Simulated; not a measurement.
# MnRh (Pm-3m): further runs

One crystal, MnRh, is run at these levels: PBEsol+D3(BJ), PBEsol, BLYP, PBE; tasks: relaxation of cell and atoms, single point.

All numbers are computed with an electronic-structure code; they aren't measurements. Logs are shortened: lines on timing, memory, paths and dates and some standing lists are left out, and cuts for length are marked.

## 1. Starting point

It takes space group Pm-3m (No. 221, cubic). The conventional cell has a = 3.044 Å, b = 3.044 Å, c = 3.044 Å, α = 90.00°, β = 90.00°, γ = 90.00°. Rh (site symmetry m-3m) has 8 Mn at 2.64 Å as nearest neighbours. Mn (site symmetry m-3m) has 8 Rh at 2.64 Å as nearest neighbours.

## 2. Relaxation of cell and atoms, PBEsol+D3(BJ), collinear spin, ferromagnetic start

input.yaml reads:

```yaml
crystal:
  lattice:
    - [3.044, 0.0, 0.0]
    - [0.0, 3.044, 0.0]
    - [0.0, 0.0, 3.044]
  atoms:
    - { symbol: Rh, position: [0.5, 0.5, 0.5], spin: 0.6 }
    - { symbol: Mn, position: [0.0, 0.0, 0.0], spin: 4.0 }
hamiltonian:
  xc: pbesol
  pseudopotentials: { kind: paw }
  dispersion: d3bj
magnetization:
  spin_polarized: true
kpoints:
  mp_grid: { grid: [9, 9, 9] }
scf:
  occupations: { method: fermi_dirac, width: 0.05 }
output:
  forces: true
  stress: true
  eigenvalues: true
relax:
  f_tol: 0.01
  max_steps: 40
  cell: { stress_tol: 0.05 }
```

Potentials or basis: built-in PAW.

Command:

```sh
dft run input.yaml --threads 2 --pin off --max-ram 5632MiB --backend cpu --events-out ev --progress --plain --runs-dir out
```

Output:

```text
Warning: RAYON_NUM_THREADS=2 ignored (pool sized by the plan → 2); use --threads N
Engine: dft, x86_64-unknown-linux-gnu
Pseudopotentials: kind: paw
Pseudopotential: Rh, paw, valence charge 17, recommended cutoff 420 eV (normal), Rh.paw
Pseudopotential: Mn, paw, valence charge 15, recommended cutoff 420 eV (normal), Mn.paw
Functional definition: PBEsol
  exchange = pbesol_x
  correlation = pbesol_c
Crystal: 2 atoms, lattice volume = 28.206 Å³
Basis set: ecut = 420 eV, 515 PW (Γ), exchange–correlation on 48×48×48 points (8 copies of the dense FFT grid, shifted against one another)
Bands: 23, of which v1, the nominal top of the filled ones, is band 16 counted from 1 (15 counted from 0)
Symmetry: 48 space group operations
Space group: Pm-3m (ITA 221), of the structure as read, at distance tolerance 3.0e-5 Å
Magnetic group: BNS 221.92 (UNI 1594), of the structure as read, at distance tolerance 3.0e-5 Å
k-points: 35 of 729
Non-local potential: Rh, projectors of the file, l = 0: 3, l = 1: 2, l = 2: 2, l = 3: 1
Non-local potential: Mn, projectors of the file, l = 0: 3, l = 1: 2, l = 2: 3, l = 3: 1
PAW form: soft (Blöchl's): semilocal exchange-correlation on the pseudo side does not see the compensation charge
PAW frozen core: Rh, regenerated for the run's functional, and the local potential with it (the file was generated under x = pbe(κ = 0.804, μ = 0.2195149727645171), c = pbe(β = 0.06672455060314922))
PAW frozen core: Mn, regenerated for the run's functional, and the local potential with it (the file was generated under x = pbe(κ = 0.804, μ = 0.2195149727645171), c = pbe(β = 0.06672455060314922))
PAW one-centre angular grid: Rh, 590 points (default); XC on 64 Gauss nodes
PAW one-centre angular grid: Mn, 590 points (default); XC on 64 Gauss nodes
Initial density: superposition of atomic densities (chi_scale 0.1, normalization cell)
Starting moments: Σ|m| = 4.6 μB on 2 of 2 sites
Initial wavefunctions: pseudopotential atomic-orbital guess
Functional: x = pbesol(κ = 0.804, μ = 0.12345679012345678), c = pbesol(β = 0.046)
SCF iter   1: F=—  HF=-10209.210353 eV  |F-HF|=—  |Δ(HF+E_count)|=         —  Δρ=5.66e-2 (↑5.66e-2 ↓5.37e-2)  dr2=2.93e0  dr2_m=1.56e-1  M=3.999 μB ∫|m|=4.036 μB  β_m=0.30  ethr=3.10e-3  ⟨swp⟩=4.7  Hψ=6118  notcnv=0
Mixer restart at iter 1: flushing history
preconditioner: auto → none  [metal: Δε(μ)=0.055 eV  Ē_g=8.970 eV  σ=0.050 eV  W_gap=0.27  n_scr=6 (ndim 8)  ℏωp=28.0 eV  f_vac=0.000  D(μ)=1.54/eV (n_scr^D=18)  sad-step TF]
SCF iter   2: F=—  HF=-10208.487312 eV  |F-HF|=—  |Δ(HF+E_count)|=   7.23e-1  Δρ=3.46e-2 (↑3.18e-2 ↓3.46e-2)  dr2=1.11e0  dr2_m=6.60e-2  M=4.011 μB ∫|m|=4.055 μB  β_m=0.50  ethr=3.10e-3  ⟨swp⟩=2.1  Hψ=2619  notcnv=0  defer=85
SCF iter   3: F=—  HF=-10208.434113 eV  |F-HF|=—  |Δ(HF+E_count)|=   5.32e-2  Δρ=2.01e-2 (↑2.01e-2 ↓1.18e-2)  dr2=2.70e-1  dr2_m=9.28e-3  M=4.053 μB ∫|m|=4.096 μB  β_m=0.41  ethr=3.10e-3  ⟨swp⟩=2.3  Hψ=2631  notcnv=0  defer=85
SCF iter   4: F=—  HF=-10208.383651 eV  |F-HF|=—  |Δ(HF+E_count)|=         —  Δρ=6.82e-3 (↑6.82e-3 ↓6.72e-3)  dr2=1.51e-2  dr2_m=4.86e-3  M=4.066 μB ∫|m|=4.108 μB  β_m=0.41  ethr=8.43e-4  ⟨swp⟩=2.5  Hψ=2744  notcnv=0  defer=71
Mixer restart at iter 4: flushing history
SCF iter   5: F=—  HF=-10208.410690 eV  |F-HF|=—  |Δ(HF+E_count)|=   2.70e-2  Δρ=5.21e-3 (↑5.21e-3 ↓3.24e-3)  dr2=4.94e-3  dr2_m=2.94e-3  M=4.067 μB ∫|m|=4.110 μB  β_m=0.49  ethr=4.73e-5  ⟨swp⟩=2.1  Hψ=2831  notcnv=0  defer=71
SCF iter   6: F=—  HF=-10208.421524 eV  |F-HF|=—  |Δ(HF+E_count)|=   1.08e-2  Δρ=3.45e-3 (↑3.42e-3 ↓3.45e-3)  dr2=8.36e-3  dr2_m=9.70e-4  M=4.076 μB ∫|m|=4.120 μB  β_m=0.49  ethr=1.54e-5  ⟨swp⟩=2.0  Hψ=2902  notcnv=0  defer=71
SCF iter   7: F=—  HF=-10208.430255 eV  |F-HF|=—  |Δ(HF+E_count)|=   8.73e-3  Δρ=1.24e-3 (↑1.24e-3 ↓7.23e-4)  dr2=4.02e-4  dr2_m=1.63e-4  M=4.079 μB ∫|m|=4.126 μB  β_m=0.75  ethr=1.54e-5  ⟨swp⟩=2.3  Hψ=2851  notcnv=0  defer=71
SCF iter   8: F=—  HF=-10208.431205 eV  |F-HF|=—  |Δ(HF+E_count)|=   9.50e-4  Δρ=1.04e-3 (↑1.04e-3 ↓8.69e-4)  dr2=6.82e-4  dr2_m=5.66e-5  M=4.077 μB ∫|m|=4.125 μB  β_m=0.75  ethr=1.26e-6  ⟨swp⟩=2.0  Hψ=2840  notcnv=0  defer=71
SCF iter   9: F=—  HF=-10208.430953 eV  |F-HF|=—  |Δ(HF+E_count)|=   2.52e-4  Δρ=1.68e-4 (↑1.68e-4 ↓8.24e-5)  dr2=7.29e-6  dr2_m=2.23e-6  M=4.079 μB ∫|m|=4.127 μB  β_m=0.87  ethr=1.26e-6  ⟨swp⟩=2.3  Hψ=2471  notcnv=0  defer=71
SCF iter  10: F=—  HF=-10208.430951 eV  |F-HF|=—  |Δ(HF+E_count)|=   2.01e-6  Δρ=4.80e-5 (↑4.80e-5 ↓2.26e-5)  dr2=9.27e-7  dr2_m=9.98e-8  M=4.079 μB ∫|m|=4.127 μB  β_m=0.92  ethr=2.28e-8  ⟨swp⟩=1.7  Hψ=1962  notcnv=0  defer=71
SCF iter  11: F=—  HF=-10208.430951 eV  |F-HF|=—  |Δ(HF+E_count)|=   9.48e-8  Δρ=2.97e-6 (↑2.97e-6 ↓1.48e-6)  dr2=4.30e-9  dr2_m=3.13e-10  M=4.079 μB ∫|m|=4.127 μB  β_m=0.93  ethr=2.90e-9  ⟨swp⟩=2.1  Hψ=2213  notcnv=0  defer=71
SCF iter  12: F=-10208.430951 eV  HF=-10208.430951 eV  |F-HF|=4.53e-10  |Δ(HF+E_count)|=  2.53e-10  Δρ=6.81e-7 (↑6.29e-7 ↓6.81e-7)  dr2=5.29e-10  dr2_m=4.89e-12  M=4.079 μB ∫|m|=4.127 μB  ethr=1.34e-11  ⟨swp⟩=4.7  Hψ=5607  notcnv=0
SCF 1 converged in 12 iterations: F = -10208.430951 eV  dr2 = 5.29e-10
relax step   1: F+E_penalty+E_count = -10208.43095083 eV  Δ(F+E_penalty+E_count) = +0.000e0 eV  max|allowed force component| = 2.123e-29 eV/Å  Δτ_max = 0.0000 Å  P = -14.958 GPa  Ω = 28.206 Å³  (12 SCF iters, dr2 threshold 1.00e-7 eV, accepted)
[... 55 lines left out ...]
SCF iter   7: F=-10208.543603 eV  HF=-10208.543603 eV  |F-HF|=9.48e-10  |Δ(HF+E_count)|=  8.80e-10  Δρ=1.08e-6 (↑6.22e-7 ↓1.08e-6)  dr2=1.05e-9  dr2_m=2.57e-11  M=4.000 μB ∫|m|=4.036 μB  ethr=1.00e-12  ⟨swp⟩=1.6  Hψ=4464  notcnv=0
SCF 5 converged in 7 iterations: F = -10208.543603 eV  dr2 = 1.05e-9
relax step   5: F+E_penalty+E_count = -10208.54360263 eV  Δ(F+E_penalty+E_count) = -4.663e-6 eV  max|allowed force component| = 6.377e-30 eV/Å  Δτ_max = 0.0000 Å  P = -0.001 GPa  Ω = 25.992 Å³  energy of the carried Pulay correction = +9.847e-4 eV  (7 SCF iters, dr2 threshold 8.91e-9 eV, accepted)
Basis set: ecut = 420 eV, 485 PW (Γ), exchange–correlation on 40×40×40 points (8 copies of the dense FFT grid, shifted against one another)
Initial wavefunctions: pseudopotential atomic-orbital guess (no wavefunctions were taken with the density)
iter 1 solved again at ethr=9.14e-9 eV; its pass at ethr=3.10e-3 eV (dr2=2.93e-6 eV) is discarded
SCF iter   1: F=—  HF=-10208.542503 eV  |F-HF|=—  |Δ(HF+E_count)|=         —  Δρ=1.28e-4 (↑9.98e-5 ↓1.28e-4)  dr2=6.36e-6  dr2_m=4.72e-7  M=4.000 μB ∫|m|=4.038 μB  β_m=0.65  ethr=9.14e-9  ⟨swp⟩=3.2  Hψ=11286  notcnv=0
preconditioner: auto → none  [metal: Δε(μ)=0.085 eV  Ē_g=9.480 eV  σ=0.050 eV  W_gap=0.38  n_scr=0 (ndim 8)  ℏωp=29.1 eV  f_vac=0.000  D(μ)=1.76/eV (n_scr^D=18)]
SCF iter   2: F=—  HF=-10208.542502 eV  |F-HF|=—  |Δ(HF+E_count)|=   1.58e-6  Δρ=8.94e-5 (↑8.94e-5 ↓6.15e-5)  dr2=5.21e-6  dr2_m=1.75e-7  M=4.000 μB ∫|m|=4.038 μB  β_m=0.36  ethr=9.14e-9  ⟨swp⟩=2.0  Hψ=2718  notcnv=0
SCF iter   3: F=—  HF=-10208.542501 eV  |F-HF|=—  |Δ(HF+E_count)|=   4.35e-7  Δρ=4.08e-5 (↑3.38e-5 ↓4.08e-5)  dr2=1.87e-7  dr2_m=8.66e-8  M=4.000 μB ∫|m|=4.038 μB  β_m=0.54  ethr=9.14e-9  ⟨swp⟩=2.3  Hψ=2422  notcnv=0
SCF iter   4: F=—  HF=-10208.542502 eV  |F-HF|=—  |Δ(HF+E_count)|=   8.91e-7  Δρ=1.70e-5 (↑6.80e-6 ↓1.70e-5)  dr2=1.18e-7  dr2_m=1.21e-8  M=4.000 μB ∫|m|=4.038 μB  β_m=0.59  ethr=5.85e-10  ⟨swp⟩=2.0  Hψ=2194  notcnv=0
SCF iter   5: F=—  HF=-10208.542502 eV  |F-HF|=—  |Δ(HF+E_count)|=   3.26e-7  Δρ=1.49e-5 (↑1.49e-5 ↓1.45e-5)  dr2=4.28e-8  dr2_m=4.25e-8  M=4.000 μB ∫|m|=4.038 μB  β_m=0.79  ethr=3.68e-10  ⟨swp⟩=2.1  Hψ=2552  notcnv=0
SCF iter   6: F=—  HF=-10208.542503 eV  |F-HF|=—  |Δ(HF+E_count)|=   3.31e-7  Δρ=5.59e-6 (↑5.59e-6 ↓1.68e-6)  dr2=7.81e-9  dr2_m=2.08e-9  M=4.000 μB ∫|m|=4.037 μB  β_m=0.87  ethr=1.34e-10  ⟨swp⟩=2.2  Hψ=2745  notcnv=0
SCF iter   7: F=—  HF=-10208.542503 eV  |F-HF|=—  |Δ(HF+E_count)|=   1.55e-9  Δρ=4.44e-7 (↑2.04e-7 ↓4.44e-7)  dr2=2.98e-11  dr2_m=2.37e-11  M=4.000 μB ∫|m|=4.037 μB  β_m=0.93  ethr=2.44e-11  ⟨swp⟩=2.0  Hψ=2195  notcnv=0
SCF iter   8: F=—  HF=-10208.542503 eV  |F-HF|=—  |Δ(HF+E_count)|=  9.90e-10  Δρ=6.71e-8 (↑6.71e-8 ↓4.44e-8)  dr2=1.77e-12  dr2_m=5.34e-13  M=4.000 μB ∫|m|=4.037 μB  β_m=0.97  ethr=1.00e-12  ⟨swp⟩=2.1  Hψ=2145  notcnv=0
SCF iter   9: F=-10208.542503 eV  HF=-10208.542503 eV  |F-HF|=9.09e-12  |Δ(HF+E_count)|=  9.09e-12  Δρ=8.96e-8 (↑6.04e-8 ↓8.96e-8)  dr2=7.18e-12  dr2_m=6.19e-14  M=4.000 μB ∫|m|=4.037 μB  ethr=1.00e-12  ⟨swp⟩=3.4  Hψ=5820  notcnv=0
SCF 6 converged in 9 iterations: F = -10208.542503 eV  dr2 = 7.18e-12
relax step   6: F+E_penalty+E_count = -10208.54250267 eV  Δ(F+E_penalty+E_count) = +1.100e-3 eV  max|allowed force component| = 6.870e-30 eV/Å  Δτ_max = 0.0000 Å  P = +0.016 GPa  Ω = 25.992 Å³  stress off target by 1.61e-2 GPa  SCF on the basis re-selected at this cell (its energy is not comparable with the rows above)  (9 SCF iters)
basis re-selected at this cell: Δ(F+E_penalty+E_count) = +1.100e-3 eV, ΔP = +0.017 GPa vs the last step (what re-selecting the basis moved, of the pressure what is left beyond the Pulay correction that the steps carried, after the strain that the cell walked since its last selection, with what the two solves' SCF thresholds leave and, on support functions, any second-order correction that the steps lacked; it is no measure of the basis error at this ecutwfc). The dense FFT grid was sized anew with the basis: this SCF ran on 20×20×20 points, the steps before it on 24×24×24, so part of this shift can come from that change (see relax.cell in the input reference). This SCF's stress stands 1.61e-2 GPa from its target on what of the cell is left free (relax.cell.stress_tol is 5.00e-2 GPa) and its largest allowed force component is 6.87e-30 eV/Å (relax.f_tol is 1.00e-2 eV/Å): within both
SCF converged after 9 iterations
Magnetization: 3.9997 μB (17.9998 up, 14.0002 down)
Absolute magnetization: 4.0373 μB (∫|ρ↑−ρ↓|, with the PAW one-centre terms)
Spin contamination: 0.0897 ħ² per cell (⟨S²⟩ above its minimum at these occupations)
Per-site moments (μB) at R_I (Å): [(0.5726806601583965, 1.0581970159029561), (3.2962597572003483, 1.0581970159029561)]
Free energy (F): -10208.542503 eV
Harris-Foulkes:  -10208.542503 eV  (|F-HF|=9.09e-12)
Internal energy: -10208.528092 eV  (E = F + TS)
E sigma→0 (E₀):  -10208.535298 eV
Entropy (-TS):   -0.014410 eV (-7.205 meV/atom)
Fermi energy:    20.222684 eV
--- Per-component energies (eV) ---
  E_band       = -279.799292
  E_kinetic    = 877.956549
  E_local      = -3275.013599  (includes V_loc(G=0)·N_el)
  E_nonlocal   = 602.988217
  E_hartree    = 1254.387487
  E_xc         = -334.047788
  E_vxc        = -423.802659  (∫ρ·V_xc dr)
  E_paw        = -4795.576508  (= ΣΔE_a)
  E_vpaw       = -570.703594  (= ΣTr[D̂ρ^β])
  E_aug_tail   = 0.000761  (compensation charges beyond the density's cutoff)
  E_ewald      = -4538.762947
  E_disp       = -0.906113  (pairwise vdW)
  E_core_change = 0.445850  (= ΣΔE_core)
  E_smearing   = -0.014410  (= −TS)
  E_closure    = -0.000000  (closes the sum)
  Σ components = -10208.542503   (vs F -10208.542503, Δ=0.00e0)
--- Forces (eV/Å), atoms counted from 1 ---
  atom   1  Rh    -0.00000000    -0.00000000     0.00000000
  atom   2  Mn     0.00000000     0.00000000     0.00000000
  max |Σ_I F_I| component: 1.15e-29 eV/Å
--- Stress (GPa, compression-positive) ---
        0.016109       0.000000      -0.000000
        0.000000       0.016109      -0.000000
       -0.000000      -0.000000       0.016109
  P = ⅓ Tr σ = 0.0161 GPa (0.161 kbar)
--- Band table (eV; the first three rows and the last of 70) ---
  k-point 0 ↑: bands = ["-60.4342", "-58.4969", "-29.2786", "-29.2786", "-29.2786", "-26.3503", "-26.3503", "-26.3503", "11.7408", "14.3091", "14.3091", "17.2975", "17.2975", "17.2975", "19.0728", "19.0728", "20.5714", "20.5714", "20.5714", "29.0859", "29.0859", "29.0859", "36.7632"]
  k-point 1 ↑: bands = ["-60.4331", "-58.4962", "-29.2845", "-29.2764", "-29.2764", "-26.3700", "-26.3510", "-26.3510", "11.9961", "14.4297", "14.4709", "17.2931", "17.2931", "17.3847", "18.9125", "19.1349", "20.2520", "20.2520", "20.4614", "27.9277", "29.6837", "29.6837", "36.4365"]
  k-point 2 ↑: bands = ["-60.4303", "-58.4946", "-29.2994", "-29.2708", "-29.2708", "-26.4198", "-26.3529", "-26.3529", "12.7162", "14.7811", "14.8922", "17.3044", "17.3044", "17.6386", "18.4592", "19.3102", "19.5280", "19.5280", "20.1501", "25.6338", "31.2280", "31.2280", "35.7584"]
  k-point 34 ↓: bands = ["-57.9944", "-56.7832", "-26.0430", "-26.0140", "-26.0140", "-25.7509", "-25.7509", "-25.7212", "15.9803", "16.0973", "16.0973", "18.9044", "18.9044", "18.9521", "20.6918", "20.6918", "22.7320", "22.7320", "28.0349", "29.3557", "29.3557", "29.9820", "31.3932"]
--- Relaxed structure (5 steps of the walk, 5 accepted, 1 SCFs on fresh bases) ---
  F+E_penalty+E_count = -10208.54250267 eV   max|allowed force component| = 6.870e-30 eV/Å   (the final SCF, on the basis selected at the relaxed cell)
  cell:  # Å, volume = 25.9918 Å³
    - [2.962183427816874, 3.841829003647455e-34, 1.2939841813851739e-34]
    - [3.841829003647455e-34, 2.962183427816874, 0.0]
    - [1.0281657255192274e-33, 1.2839532962581572e-34, 2.962183427816874]
  atoms:
    - { symbol: Rh, position: [0.5, 0.5, 0.5] }
    - { symbol: Mn, position: [1.4236013523749932e-48, -3.17584281904136e-35, -3.163485453986918e-35] }
```

Run time: 30 s. Hardware: 2 threads of Intel Xeon at 2.50GHz (Skylake/Cascade Lake), shared host; peak memory 0.37 GiB.

Results:

- Free energy: -10208.5425 eV
- Relaxed volume: 13.00 Å³/atom
- Relaxed cell: a = 2.962 Å, b = 2.962 Å, c = 2.962 Å, α = 90.00°, β = 90.00°, γ = 90.00°
- Space group after relaxing (to 0.05 Å): Pm-3m (No. 221)
- Energy gained by relaxing: 55.8 meV/atom
- Ionic steps: 6
- Pressure after relaxing: 0.0 GPa
- Band gap on the k mesh: none (metal or under the smearing width)
- Net moment: 4.00 μB per cell
- Absolute moment: 4.04 μB per cell
- Site moments: Rh +0.57; Mn +3.30 μB

Step by step:
```csv
step,energy change (eV),largest force (eV/Å),volume (Å³)
1,0.0000,0.0000,28.21
2,-0.0954,0.0000,25.19
3,-0.1123,0.0000,26.11
4,-0.1126,0.0000,26.00
5,-0.1127,0.0000,25.99
6,-0.1116,0.0000,25.99
```

Final structure:
```cif
data_structure
_symmetry_space_group_name_H-M 'P 1'
_symmetry_Int_Tables_number 1
_cell_length_a 2.9622
_cell_length_b 2.9622
_cell_length_c 2.9622
_cell_angle_alpha 90.000
_cell_angle_beta 90.000
_cell_angle_gamma 90.000
_cell_volume 25.99
loop_
_atom_site_label
_atom_site_type_symbol
_atom_site_fract_x
_atom_site_fract_y
_atom_site_fract_z
_atom_site_occupancy
Rh1 Rh 0.50000 0.50000 0.50000 1
Mn1 Mn 0.00000 0.00000 0.00000 1
```

Caveat: the plane-wave basis is chosen anew once the cell has moved, so the energies of steps on either side of that aren't comparable; pairwise dispersion overbinds metals, which lowers pressure and volume; the PAW data sets come from PBE, with cores solved anew for the run's functional, which leaves a small shift of forces and pressure.

## 3. Relaxation of cell and atoms, PBEsol, collinear spin, ferromagnetic start

Edit input.yaml of step 2 so:

```diff
@@ -11,3 +11,2 @@
   pseudopotentials: { kind: paw }
-  dispersion: d3bj
 magnetization:
```

Potentials or basis: built-in PAW.

Command:

```sh
dft run input.yaml --threads 2 --pin off --max-ram 5632MiB --backend cpu --events-out ev --progress --plain --runs-dir out
```

Wall time 25 s (2 threads of Intel Xeon at 2.50GHz (Skylake/Cascade Lake), shared host); peak memory 0.37 GiB.

Results (log left out):

```
Free energy                            : -10207.6481 eV
Relaxed volume                         : 13.33 Å³/atom
Relaxed cell                           : a = 2.988 Å, b = 2.988 Å, c = 2.988 Å, α = 90.00°, β = 90.00°, γ = 90.00°
Space group after relaxing (to 0.05 Å) : Pm-3m (No. 221)
Energy gained by relaxing              : 25.9 meV/atom
Ionic steps                            : 5
Pressure after relaxing                : 0.0 GPa
Band gap on the k mesh                 : none (metal or under the smearing width)
Net moment                             : 4.03 μB per cell
Absolute moment                        : 4.07 μB per cell
Site moments                           : Rh +0.56; Mn +3.35 μB
```

Step by step:
| step | energy change (eV) | largest force (eV/Å) | volume (Å³) |
| --- | --- | --- | --- |
| 1 | 0.0000 | 0.0000 | 28.21 |
| 2 | -0.0453 | 0.0000 | 26.13 |
| 3 | -0.0524 | 0.0000 | 26.73 |
| 4 | -0.0525 | 0.0000 | 26.67 |
| 5 | -0.0518 | 0.0000 | 26.67 |

Final structure:
```
CELL_PARAMETERS angstrom
2.98767 0.00000 0.00000
0.00000 2.98767 0.00000
0.00000 0.00000 2.98767
ATOMIC_POSITIONS crystal
Rh 0.50000 0.50000 0.50000
Mn 0.00000 0.00000 0.00000
```

Levels at points of the mesh, in eV from the Fermi level:
Spin up:
```
           k point  band 16  band 17  band 18  band 19  band 20  band 21
(0.00, 0.00, 0.00)    -1.13     0.32     0.32     0.32     8.74     8.74
```
Spin down:
| k point | band 10 | band 11 | band 12 | band 13 | band 14 | band 15 | band 16 | band 17 | band 18 | band 19 |
| --- | --- | --- | --- | --- | --- | --- | --- | --- | --- | --- |
| (0.00, 0.00, 0.00) | -4.66 | -4.66 | -1.64 | -1.64 | -1.64 | 1.54 | 1.54 | 2.58 | 2.58 | 2.58 |

Caveat: the plane-wave basis is chosen anew once the cell has moved, so the energies of steps on either side of that aren't comparable; the PAW data sets come from PBE, with cores solved anew for the run's functional, which leaves a small shift of forces and pressure.

(Part 1 of 2 ends here.)
